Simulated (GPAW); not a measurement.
Crystal: ZnO (zincite).

```
Zn O
1.0
     3.24931    0.00000    0.00000
    -1.62465    2.81398    0.00000
     0.00000    0.00000    5.20571
Zn O
2 2
Direct
  0.66667 0.33333 0.00000
  0.33333 0.66667 0.50000
  0.33333 0.66667 0.87901
  0.66667 0.33333 0.37901
```

| Property | Result |
| --- | --- |
| Program | GPAW 26.7.0 |
| Task | relaxation of cell and atoms |
| Functional | PBEsol |
| Dispersion | D4 |
| Potentials or basis | PAW data sets generated in the run's folder for this functional |
| Cutoff | 800 eV |
| Basis | pw |
| k mesh | 6 × 6 × 4 |
| Occupations | fermi-dirac, width 0.05 eV |
| Spin | no spin polarisation |

At the start: pressure -3.4 GPa; volume 11.90 Å³/atom.

Task: How do energy, volume and symmetry change on relaxing?

Result: Over 5 steps the energy falls by 3.2 meV/atom and the volume is 11.62 Å³/atom (-2.4 %); space group P6_3mc (No. 186, to 0.05 Å).

The path:
```
step  energy change (eV)  largest force (eV/Å)  pressure (GPa)  volume (Å³)
   1              0.0000                0.0631           -3.44        47.60
   2             -0.0029                0.0483           -3.08        47.47
   3             -0.0124                0.0538           -0.14        46.50
   4             -0.0125                0.0414           -0.19        46.51
   5             -0.0128                0.0039           -0.07        46.47
```

Final structure:
```xyz
4
Lattice="3.2202 0.0000 0.0000 -1.6101 2.7888 0.0000 0.0000 0.0000 5.1749" Properties=species:S:1:pos:R:3 pbc="T T T"
Zn    1.6101    0.9296   -0.0032
Zn    0.0000    1.8592    2.5842
O     0.0000    1.8592    4.5521
O     1.6101    0.9296    1.9646
```

Caveat: the real-space grid changes only in steps as the cell moves.

Cost: the PBEsol+D4 cell relaxation behind this (4 atoms in its input) took 4.2 min of wall time on one thread of Arm Neoverse V2. The host was shared, so the time is rough.
